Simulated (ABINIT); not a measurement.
# MnAu (P4/mmm) in ABINIT: single point with PBEsol

Aim: the single point of MnAu with PBEsol.

Program: ABINIT 10.8.3 (patched build). These are calculated values, not measurements. Logs are shortened: lines on timing, memory, paths and dates and some standing lists are left out, and cuts for length are marked. The log counts tension as positive stress, the text compression.

## (1) Starting point

It takes space group P4/mmm (No. 123, tetragonal). The conventional cell has a = 3.189 Å, b = 3.189 Å, c = 3.310 Å, α = 90.00°, β = 90.00°, γ = 90.00°. Around Au (site symmetry 4/mmm) lie 8 Mn at 2.80 Å and 4 Au at 3.19 Å. Mn (site symmetry 4/mmm) is surrounded by 8 Au at 2.80 Å and 4 Mn at 3.19 Å.

The cell comes from a database or a generator and needn't be the stable form of this composition.

## (2) Single point, PBEsol, collinear spin, ferromagnetic start

The input, run.abi:

```
# Pseudopotentials
pp_dirpath "./"
pseudos "Au.upf, Mn.upf"

# Structure
acell 3*1.0
rprim
     6.0258169367     0.0000000000     0.0000000000
     0.0000000000     6.0258169367     0.0000000000
     0.0000000000     0.0000000000     6.2547345800
ntypat 2
znucl 79 25
natom 2
typat 1 2
xred
     0.0000000000     0.0000000000     0.0000000000
     0.5000000000     0.5000000000     0.5000000000

# Plane-wave basis
ecut 1142.878222 eV

# k points
kptopt 1
ngkpt 6 6 6
nshiftk 1
shiftk 0.0 0.0 0.0

# Exchange and correlation
ixc -116133

# Bands and occupations
nband 22
occopt 3
tsmear 0.00183747

# Spin
nsppol 2
spinat
     0.0000000000     0.0000000000     0.0000000000
     0.0000000000     0.0000000000     4.0000000000

# SCF cycle
nstep 100
tolvrs 1.0e-10

# Output
iomode 3
prtwf 0
prteig 0
prtebands 0
enunit 2
prtden 1
prtvha 1
prtvclmb 1
prtpot 1
```

Potentials or basis: PseudoDojo NC SR PBEsol v0.4.1 standard.

Started as:

```console
$ mpirun --bind-to none -np 4 abinit run.abi > log 2>&1
```

run.abo:

```text
.Version 10.8.3 of ABINIT
 Symmetries : space group P4/m m m (#123); Bravais tP (primitive tetrag.)
================================================================================
 Values of the parameters that define the memory need of the present run
     intxc =       0    ionmov =       0      iscf =       7    lmnmax =       7
     lnmax =       7     mgfft =      40  mpssoang =       4    mqgrid =    3001
     natom =       2  nloc_mem =       1    nspden =       2   nspinor =       1
    nsppol =       2      nsym =      16    n1xccc =    2501    ntypat =       2
    occopt =       3   xclevel =       2
       mpw =        2968          nfft =       51840          nkpt =          40
================================================================================
================================================================================

--------------------------------------------------------------------------------
------------- Echo of variables that govern the present computation ------------
--------------------------------------------------------------------------------
 -outvars: echo values of preprocessed input variables --------
            acell      1.0000000000E+00  1.0000000000E+00  1.0000000000E+00 Bohr
              amu      1.96966540E+02  5.49380500E+01
             ecut      4.20000000E+01 Hartree
           enunit           2
              ixc     -116133
         kptrlatt        6    0    0      0    6    0      0    0    6
          kptrlen      3.61549016E+01
            natom           2
            nband          22
            ngfft          36      36      40
             nkpt          40
           nspden           2
           nsppol           2
            nstep         100
             nsym          16
           ntypat           2
           occopt           3
        prtebands           0
           prteig           0
           prtpot           1
         prtvclmb           1
           prtvha           1
            prtwf           0
            rprim      6.0258169367E+00  0.0000000000E+00  0.0000000000E+00
                       0.0000000000E+00  6.0258169367E+00  0.0000000000E+00
                       0.0000000000E+00  0.0000000000E+00  6.2547345800E+00
          spgroup         123
           spinat      0.0000000000E+00  0.0000000000E+00  0.0000000000E+00
                       0.0000000000E+00  0.0000000000E+00  4.0000000000E+00
           tolvrs      1.00000000E-10
           tsmear      1.83747000E-03 Hartree
            typat      1  2
           xangst      0.0000000000E+00  0.0000000000E+00  0.0000000000E+00
                       1.5943624989E+00  1.5943624989E+00  1.6549314989E+00
            xcart      0.0000000000E+00  0.0000000000E+00  0.0000000000E+00
                       3.0129084683E+00  3.0129084683E+00  3.1273672900E+00
             xred      0.0000000000E+00  0.0000000000E+00  0.0000000000E+00
                       5.0000000000E-01  5.0000000000E-01  5.0000000000E-01
            znucl       79.00000   25.00000

================================================================================

 chkinp: Checking input parameters for consistency.

================================================================================
== DATASET  1 ==================================================================

--- !DatasetInfo
iteration_state: {dtset: 1, }
dimensions: {natom: 2, nkpt: 40, mband: 22, nsppol: 2, nspinor: 1, nspden: 2, mpw: 2968, }
cutoff_energies: {ecut:  42.0, pawecutdg:  -1.0, }
electrons: {nelect:   3.40000000E+01, charge:   0.00000000E+00, occopt:   3.00000000E+00, tsmear:   1.83747000E-03, }
meta: {optdriver: 0, ionmov: 0, optcell: 0, iscf: 7, paral_kgb: 0, }
...

 Real(R)+Recip(G) space primitive vectors, cartesian coordinates (Bohr,Bohr^-1):
 R(1)=  6.0258169  0.0000000  0.0000000  G(1)=  0.1659526  0.0000000  0.0000000
 R(2)=  0.0000000  6.0258169  0.0000000  G(2)=  0.0000000  0.1659526  0.0000000
 R(3)=  0.0000000  0.0000000  6.2547346  G(3)=  0.0000000  0.0000000  0.1598789
 Unit cell volume ucvol=  2.2711235E+02 bohr^3
 Angles (23,13,12)=  9.00000000E+01  9.00000000E+01  9.00000000E+01 degrees

 getcut: wavevector=  0.0000  0.0000  0.0000  ngfft=  36  36  40
         ecut(hartree)=     42.000   => boxcut(ratio)=   2.04784

--- Pseudopotential description ------------------------------------------------
- pspini: atom type   1  psp file is ./Au.upf
12 -116133 3 -1 1340                          pspcod,pspxc,lmax,lloc,mmax
     nproj     2     2     2     1

- pspini: atom type   2  psp file is ./Mn.upf
[... 66 lines left out ...]

 Integrated electronic and magnetization densities in atomic spheres:
 ------------------------------------------------------------------------------------------------------------
 Radius=ratsph(iatom), smearing ratsm=  0.0000. Diff(up-dn)=approximate z local magnetic moment.
    Atom    Radius    up_density   dn_density  Total(up+dn)  Diff(up-dn)
    1 Au   2.00000     7.829947     7.712314     15.542261     0.117632
    2 Mn   2.00000     8.267923     4.513526     12.781449     3.754397
 ------------------------------------------------------------------------------------------------------------
  Sum:                16.097869    12.225840     28.323710     3.872029
 Total magnetization (from the atomic spheres):                3.872029
 Total magnetization (exact up - dn):                          4.176855

================================================================================

 ----iterations are completed or convergence reached----

 Mean square residual over all n,k,spin=   14.645E-08; max=  84.056E-06
 reduced coordinates (array xred) for    2 atoms
       0.000000000000      0.000000000000      0.000000000000
       0.500000000000      0.500000000000      0.500000000000
 rms dE/dt=  0.0000E+00; max dE/dt=  0.0000E+00; dE/dt below (all hartree)
    1       0.000000000000      0.000000000000      0.000000000000
    2       0.000000000000      0.000000000000      0.000000000000

 cartesian coordinates (angstrom) at end:
    1      0.00000000000000     0.00000000000000     0.00000000000000
    2      1.59436249890585     1.59436249890585     1.65493149886875

 cartesian forces (hartree/bohr) at end:
    1     -0.00000000000000    -0.00000000000000    -0.00000000000000
    2     -0.00000000000000    -0.00000000000000    -0.00000000000000
 frms,max,avg= 0.0000000E+00 0.0000000E+00   0.000E+00  0.000E+00  0.000E+00 h/b

 cartesian forces (eV/Angstrom) at end:
    1     -0.00000000000000    -0.00000000000000    -0.00000000000000
    2     -0.00000000000000    -0.00000000000000    -0.00000000000000
 frms,max,avg= 0.0000000E+00 0.0000000E+00   0.000E+00  0.000E+00  0.000E+00 e/A
 length scales=  1.000000000000  1.000000000000  1.000000000000 bohr
              =  0.529177210544  0.529177210544  0.529177210544 angstroms
 Fermi (or HOMO) energy (hartree) =   0.41010   Average Vxc (hartree)=  -0.47212
 Magnetization (Bohr magneton)=  4.17685459E+00
 Total spin up =  1.90884273E+01   Total spin down =  1.49115727E+01
 Eigenvalues (hartree) for nkpt=  40  k points, SPIN UP:
 kpt#   1, nband= 22, wtk=  0.00463, kpt=  0.0000  0.0000  0.0000 (reduced coord)
  -3.49260   -2.56994   -1.70192   -1.70188   -1.70188   -1.43025   -1.42981   -1.42981
   0.07020    0.18059    0.18093    0.24798    0.24798    0.25443    0.31515    0.32135
   0.34850    0.35017    0.35017    0.60322    0.64315    0.64315
      occupation numbers for kpt#   1
   1.00000    1.00000    1.00000    1.00000    1.00000    1.00000    1.00000    1.00000
   1.00000    1.00000    1.00000    1.00000    1.00000    1.00000    1.00000    1.00000
   1.00000    1.00000    1.00000    0.00000    0.00000    0.00000
 prteigrs : prtvol=0 or 1, do not print more k-points.

 Eigenvalues (hartree) for nkpt=  40  k points, SPIN DOWN:
 kpt#   1, nband= 22, wtk=  0.00463, kpt=  0.0000  0.0000  0.0000 (reduced coord)
  -3.48941   -2.42635   -1.69840   -1.69823   -1.69823   -1.27853   -1.27810   -1.27810
   0.08339    0.19337    0.19473    0.26322    0.26322    0.26847    0.43833    0.44426
   0.47898    0.47898    0.47940    0.62168    0.66179    0.66179
      occupation numbers for kpt#   1
   1.00000    1.00000    1.00000    1.00000    1.00000    1.00000    1.00000    1.00000
   1.00000    1.00000    1.00000    1.00000    1.00000    1.00000    0.00000    0.00000
   0.00000    0.00000    0.00000    0.00000    0.00000    0.00000
 prteigrs : prtvol=0 or 1, do not print more k-points.

 Fermi (or HOMO) energy (eV) =  11.15928   Average Vxc (eV)= -12.84704
 Eigenvalues (   eV  ) for nkpt=  40  k points, SPIN UP:
 kpt#   1, nband= 22, wtk=  0.00463, kpt=  0.0000  0.0000  0.0000 (reduced coord)
 -95.03844  -69.93157  -46.31159  -46.31043  -46.31043  -38.91899  -38.90707  -38.90707
   1.91024    4.91421    4.92326    6.74777    6.74777    6.92347    8.57560    8.74443
   9.48313    9.52868    9.52868   16.41457   17.50102   17.50102
 prteigrs : prtvol=0 or 1, do not print more k-points.

 Eigenvalues (   eV  ) for nkpt=  40  k points, SPIN DOWN:
 kpt#   1, nband= 22, wtk=  0.00463, kpt=  0.0000  0.0000  0.0000 (reduced coord)
 -94.95179  -66.02446  -46.21593  -46.21110  -46.21110  -34.79059  -34.77900  -34.77900
   2.26903    5.26188    5.29892    7.16247    7.16247    7.30543   11.92748   12.08894
  13.03381   13.03381   13.04516   16.91682   18.00811   18.00811
 prteigrs : prtvol=0 or 1, do not print more k-points.

--- !EnergyTerms
iteration_state     : {dtset: 1, }
comment             : Components of total free energy in Hartree
kinetic             :  9.07834272739305E+01
hartree             :  5.56418784178465E+01
xc                  : -4.32757210513619E+01
Ewald energy        : -1.73712050017420E+02
psp_core            :  7.25247713683578E+00
local_psp           : -1.87788355841224E+02
non_local_psp       : -5.10298980379054E+00
internal            : -2.56201333885183E+02
'-kT*entropy'       : -4.59927003243122E-04
total_energy        : -2.56201793812186E+02
total_energy_eV     : -6.97160596833659E+03
band_energy         : -2.55589803600458E+01
...

 Cartesian components of stress tensor (hartree/bohr^3)
  sigma(1 1)=  2.96139822E-04  sigma(3 2)=  0.00000000E+00
  sigma(2 2)=  2.96139822E-04  sigma(3 1)=  0.00000000E+00
  sigma(3 3)=  2.61755981E-04  sigma(2 1)=  0.00000000E+00

-Cartesian components of stress tensor (GPa)         [Pressure= -8.3755E+00 GPa]
- sigma(1 1)=  8.71273438E+00  sigma(3 2)=  0.00000000E+00
- sigma(2 2)=  8.71273438E+00  sigma(3 1)=  0.00000000E+00
- sigma(3 3)=  7.70112685E+00  sigma(2 1)=  0.00000000E+00

== END DATASET(S) ==============================================================
================================================================================

 -outvars: echo values of variables after computation  --------
            acell      1.0000000000E+00  1.0000000000E+00  1.0000000000E+00 Bohr
           etotal     -2.5620179381E+02
            fcart     -0.0000000000E+00 -0.0000000000E+00 -0.0000000000E+00
                      -0.0000000000E+00 -0.0000000000E+00 -0.0000000000E+00
            rprim      6.0258169367E+00  0.0000000000E+00  0.0000000000E+00
                       0.0000000000E+00  6.0258169367E+00  0.0000000000E+00
                       0.0000000000E+00  0.0000000000E+00  6.2547345800E+00
           strten      2.9613982224E-04  2.9613982224E-04  2.6175598125E-04
                       0.0000000000E+00  0.0000000000E+00  0.0000000000E+00
           xangst      0.0000000000E+00  0.0000000000E+00  0.0000000000E+00
                       1.5943624989E+00  1.5943624989E+00  1.6549314989E+00
             xred      0.0000000000E+00  0.0000000000E+00  0.0000000000E+00
                       5.0000000000E-01  5.0000000000E-01  5.0000000000E-01
 Calculation completed.
```

It took 66 s on 4 MPI ranks of Arm Neoverse V1, shared host; peak memory 0.4 GiB.

What came out:

- Free energy: -6971.6060 eV
- Pressure: -8.4 GPa
- Band gap on the k mesh: none (metal or under the smearing width)
- Net moment: 4.18 μB per cell
- Site moments: Au +0.12; Mn +3.75 μB
- Valence electrons inside the program's atomic spheres: Au 15.54; Mn 12.78

Levels at points of the mesh, in eV from the Fermi level:
Spin up:
```tsv
k point	band 17	band 18	band 19	band 20	band 21	band 22
(0.00, 0.00, 0.00)	-1.68	-1.63	-1.63	5.26	6.34	6.34
(0.50, 0.00, 0.00)	-2.78	-2.34	-2.12	-1.33	11.22	11.69
(0.50, 0.50, 0.00)	-1.40	-1.40	-0.86	-0.86	2.41	5.04
(0.00, 0.00, 0.50)	-2.76	-2.55	-2.29	-1.62	11.87	11.87
(0.50, 0.00, 0.50)	-1.44	-1.43	-1.09	-1.07	2.12	4.69
(0.50, 0.50, 0.50)	-2.09	-1.99	2.96	5.19	5.19	5.26
```
Spin down:
```tsv
k point	band 12	band 13	band 14	band 15	band 16	band 17	band 18	band 19
(0.00, 0.00, 0.00)	-4.00	-4.00	-3.85	0.77	0.93	1.87	1.87	1.89
(0.50, 0.00, 0.00)	-4.45	-3.93	-3.73	-2.01	0.07	0.49	0.70	1.45
(0.50, 0.50, 0.00)	-4.86	-2.91	-1.30	-0.47	-0.47	1.32	1.90	1.90
(0.00, 0.00, 0.50)	-4.40	-4.14	-3.64	-2.46	-0.01	0.71	0.71	1.53
(0.50, 0.00, 0.50)	-4.63	-3.07	-1.59	-0.71	-0.68	1.08	1.88	1.92
(0.50, 0.50, 0.50)	-3.04	-2.88	-1.23	-1.16	-1.16	2.15	2.25	2.95
```
